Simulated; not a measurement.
Predict the output of the script below (Python API).

`ybpb.py`:
```python
"""Stop the SCF of YbPb from a callback once the residual is small."""

import dft
import numpy as np

vectors = np.array([
    [3.595638, 0.0, 0.0],
    [0.0, 3.595638, 0.0],
    [0.0, 0.0, 4.443],
])
cell = (
    dft.Lattice.of(vectors)
    .atom("Yb", (0.5, 0.5, 0.5))
    .atom("Pb", (0.0, 0.0, 0.0))
)

calc = (
    cell.calculation()
    .functional("r2scan", dispersion="d4")
    .pseudopotentials("paw")
    .basis(450, xc_grid=3)
    .accuracy("low")
    .kpoints(density=2.7)
    .occupations("cold")
    .scf(max_iterations=100, lower_state_search="off")
)

token = dft.CancelToken()


def watch(event):
    if event["event"] == "scf_iter":
        row = event["data"]
        print(f"iteration {row['iter']:2d}  Harris-Foulkes {row['harris_foulkes_ev']:.5f} eV  residual {row['dr2_ev']:.2e} eV")
        if row["dr2_ev"] < 1e-2:
            token.cancel()


try:
    calc.session().plan().execute(on_event=watch, cancel=token)
    print("finished before the stop was seen")
except dft.CancelledError:
    print("stopped by the token")
```

```console
$ python ybpb.py
DeckWarning: basis.ecutwfc = 450 eV is below the records' recommended 500 eV, and the density's cutoff is lower with it unless basis.ecutrho_ratio is high enough to keep the records' density cutoff: compare with a run at a higher cutoff
iteration  1  Harris-Foulkes -25727.97826 eV  residual 6.54e-01 eV
iteration  2  Harris-Foulkes -25729.63673 eV  residual 3.39e+01 eV
iteration  3  Harris-Foulkes -25728.03154 eV  residual 4.43e-01 eV
iteration  4  Harris-Foulkes -25727.99961 eV  residual 1.69e-01 eV
iteration  5  Harris-Foulkes -25728.04093 eV  residual 1.26e-01 eV
iteration  6  Harris-Foulkes -25728.09253 eV  residual 6.45e-01 eV
iteration  7  Harris-Foulkes -25728.07946 eV  residual 6.55e-01 eV
iteration  8  Harris-Foulkes -25728.06245 eV  residual 1.29e-01 eV
iteration  9  Harris-Foulkes -25728.05438 eV  residual 2.55e-02 eV
iteration 10  Harris-Foulkes -25728.05297 eV  residual 1.84e-02 eV
iteration 11  Harris-Foulkes -25728.04730 eV  residual 2.97e-02 eV
iteration 12  Harris-Foulkes -25728.04692 eV  residual 1.33e-03 eV
stopped by the token
```
(Warnings from the package without file and line.)

The settings weren't tested for convergence. The cutoff lies under the one recommended for these potentials. Semilocal functionals put the nearly full 4f shell of Yb too close to the Fermi level. Dispersion corrections can be off by several per cent in the lattices of metals, and by several GPa in the pressure at a fixed cell. Spin-orbit coupling, which matters for elements this heavy, is left out. The starting cell is as deposited in a crystallographic database; the results hold for this polymorph, which needn't be the stable one. It ran for 4.5 s on 1 thread of Arm Neoverse V1, on a shared host, peak memory 0.4 GiB.

(Lines on the test bed's own set-up are left out of the output.)
